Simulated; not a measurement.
Crystal: ErTlSe2.

```
Tl Er Se
1.0
     2.06485    1.19214    7.73364
    -2.06485    1.19214    7.73364
     0.00000   -2.38428    7.73364
Tl Er Se
1 1 2
Direct
  0.50000 0.50000 0.50000
  0.00000 0.00000 0.00000
  0.26613 0.26613 0.26613
  0.73387 0.73387 0.73387
```

The cell comes from a database or a generator and needn't be the stable form of this composition.

Alike in all runs: program unnamed; functional PBE; potentials or basis built-in PAW; cutoff 420 eV (not typed: the program's choice for these potentials); k mesh 8 × 8 × 8; occupations fermi-dirac, width 0.05 eV.

Starts and where they ended:

```tsv
start	free energy over the lowest (meV/atom)	net moment (μB)	site or absolute moments (μB)	gap
no spin polarisation	411.9	-	-	none (metal or under the smearing width)
collinear spin, random start of up to 3.3 μB	0.0	2.87	Tl +0.00; Er +2.73; Se +0.04	none (metal or under the smearing width)
collinear spin, ferromagnetic start of up to 3 μB	0.0	2.87	Tl +0.00; Er +2.73; Se +0.04	none (metal or under the smearing width)
```

Allowing spin polarisation gains 412 meV/atom. A still lower state may exist.

Caveats: without U or exact exchange the f levels are misplaced, which can close gaps and shift moments and volumes; the magnetic or orbital state may not be the lowest (some runs).

Cost: 3 timed runs behind this (PBE single point; inputs of 4 atoms) took 14 s to 3.7 min of wall time each, on 2 threads of Arm Neoverse V2. Launch command: `dft run input.yaml --threads 2 --pin off --max-ram 5632MiB --backend cpu --events-out ev --progress --plain --runs-dir out`. The hosts were shared, and the program was a development build.
